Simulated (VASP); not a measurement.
Here is a VASP 6.6.1 calculation.

INCAR

```
ALGO = Normal ; EDIFF = 1E-8
ENCUT = 800 ; GGA = PE
ISIF = 2 ; ISMEAR = 0
LASPH = T ; LCHARG = F
LEPSILON = T ; LREAL = F
LWAVE = F ; NELM = 100
PREC = Accurate ; SIGMA = 0.01
```

The input KPOINTS:

```
k-points
0
Gamma
  14 14 14
```

File POSCAR:

```
SnS
1.0
    0.0000000000      2.9000000000      2.9000000000
    2.9000000000      0.0000000000      2.9000000000
    2.9000000000      2.9000000000      0.0000000000
Sn S
1 1
Direct
    0.5000000000      0.5000000000      0.5000000000
    0.0000000000      0.0000000000      0.0000000000
```

Potentials or basis: VASP PAW PBE potentials, release 64 (Sn_d, S).

The run is started by

```bash
$ cat potpaw_PBE.64/Sn_d/POTCAR potpaw_PBE.64/S/POTCAR > POTCAR
$ mpirun -np 1 vasp_std > vasp.out
```

Q: What does it give for the electronic dielectric tensor (diagonal)?

A: 96.89.

Q: Predict the Born charges (mean of the diagonal).

A: Sn +5.00; S -5.00 e.

Q: What does it give for the band gap on the k mesh?

A: 0.26 eV, direct.

Electronic dielectric tensor:
```
96.89  0.00  0.00
 0.00 96.89  0.00
 0.00  0.00 96.89
```

Caveat: the gap is small at this level, which inflates the dielectric constant; spin-orbit coupling is left out, which moves the levels of the heavy elements. A k mesh can miss the band edges.

The VASP run behind this (2 atoms in its input) took 68 min of wall time on one MPI rank of Intel Xeon Platinum 8375C (Ice Lake). The host was shared, so the time is rough.
